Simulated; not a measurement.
# How close does DFT come to the measured hyperfine parameters of KAlH4?

**What was measured.**

“On the Use of Solomon Echoes in 27Al NMR Studies of Complex Aluminium Hydrides”, 2023, pmc:10784626 reports or quotes, for a powder: |C_Q| of ²⁷Al 1.30 ± 0.02 MHz; η at Al 0.64 ± 0.02; |C_Q| of 39K 0.562 MHz; η at K 0.74. On the |C_Q| of ²⁷Al: sign not determined. On the |C_Q| of 39K: literature value quoted for comparison; sign omitted. On the η at K: literature value quoted for comparison.

Cell of run 1: a computed structure from the Materials Project (it need not be an observed phase).

```cif
data_KAlH4
_symmetry_space_group_name_H-M 'Pnma'
_symmetry_Int_Tables_number 62
_cell_length_a 8.7681
_cell_length_b 5.7201
_cell_length_c 7.2713
_cell_angle_alpha 90.000
_cell_angle_beta 90.000
_cell_angle_gamma 90.000
loop_
_atom_site_label
_atom_site_type_symbol
_atom_site_symmetry_multiplicity
_atom_site_Wyckoff_symbol
_atom_site_fract_x
_atom_site_fract_y
_atom_site_fract_z
K K 4 c 0.8235 0.7500 0.8346
Al Al 4 c 0.5688 0.2500 0.8206
H9 H 8 d 0.9221 0.9794 0.1892
H17 H 4 c 0.7159 0.2500 0.9557
H21 H 4 c 0.0900 0.7500 0.4340
```

One atom of each set is listed.

All runs are DFT with the program (plane waves and PAW, scalar-relativistic unless spin–orbit coupling is named, Γ-centred meshes, Fermi–Dirac smearing) in this cell.

Run 1: PBE, atoms as given; 420 eV, 3×5×4 k-points, smearing 0.02 eV.
Run 2: r2SCAN, atoms as given; 500 eV, 3×5×4 k-points, smearing 0.02 eV.
Run 3: LDA, atoms as given; 420 eV, 3×5×4 k-points, smearing 0.02 eV.

²⁷Al: I = 5/2, Q = 146.6 mb; 39K: I = 3/2, Q = 60.30 mb (Pyykkö 2018). C_Q = eQV_zz/h.

Problem. How well do the runs reproduce the measured values?

Solution. 

```
     quantity  unit  measured  run 1  run 2  run 3
|C_Q| of ²⁷Al   MHz       1.3   1.26   1.20   1.27
      η at Al     –      0.64   0.48   0.46   0.45
 |C_Q| of 39K   MHz     0.562  0.907   1.03  0.825
       η at K     –      0.74   0.56   0.56   0.54
```

For the |C_Q| of ²⁷Al, the closest is run 3 (-3 %), the farthest run 2 (-8 %). For the η at Al, the closest is run 1 (-0.16), the farthest run 3 (-0.19). For the |C_Q| of 39K, the closest is run 3 (+47 %), the farthest run 2 (+83 %). For the η at K, the closest is runs 1, 2 (-0.18), the farthest run 3 (-0.20).

The cell is a computed one and can differ from the measured cell by some per cent in volume. The runs hold the atoms at rest, while the measurements include thermal motion.

With these PAW files V_zz is typically within 2 to 3 % of all-electron values, but misses above 10 % occur on Al.

Timing: 3 timed runs behind this (inputs of 24 atoms) took 25 to 63 s of wall time each, on one thread of Arm Neoverse V2. Launch command: `dft run input.yaml --threads 1 --pin off --max-ram 2560MiB --backend cpu --events-out ev --progress --plain --runs-dir out`. The hosts were shared, so the times are rough. The program was a development build.
